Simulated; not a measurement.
The system is SiRu.

```
Ru Si
1.0
     2.91612    0.00000    0.00000
     0.00000    2.91612    0.00000
     0.00000    0.00000    2.91612
Ru Si
1 1
Direct
  0.00000 0.00000 0.00000
  0.50000 0.50000 0.50000
```

The cell comes from a database or a generator and needn't be the stable form of this composition.

Base run:

| Item | Value |
| --- | --- |
| Program | unnamed code |
| Functional | PBEsol |
| Potentials or basis | built-in PAW |
| Cutoff | 420 eV (not typed: the program's choice for these potentials) |
| k mesh | 9 × 9 × 9 |
| Occupations | fermi-dirac, width 0.05 eV |
| Spin | no spin polarisation |

Its results: band gap on the k mesh none (metal or under the smearing width); pressure -1.5 GPa.

**Question.** The run is repeated on the same cell with these changes: functional from PBEsol to LDA. What comes out?

**Answer.** Band gap on the k mesh none (metal or under the smearing width); pressure -6.2 GPa.

LDA binds more tightly than PBEsol, so the same cell stands under less pressure.

Caveats: the PAW data sets come from PBE, with cores solved anew for the run's functional, which leaves a small shift of forces and pressure.

Wall times with 2 atoms in the input: PBEsol band structure, 1.2 s; LDA band structure, 1.4 s. They ran on 2 threads of Intel Xeon Platinum 8259CL (Skylake/Cascade Lake). Each time covers all that its run computed. The hosts were shared, so the times are rough. The program was a development build.
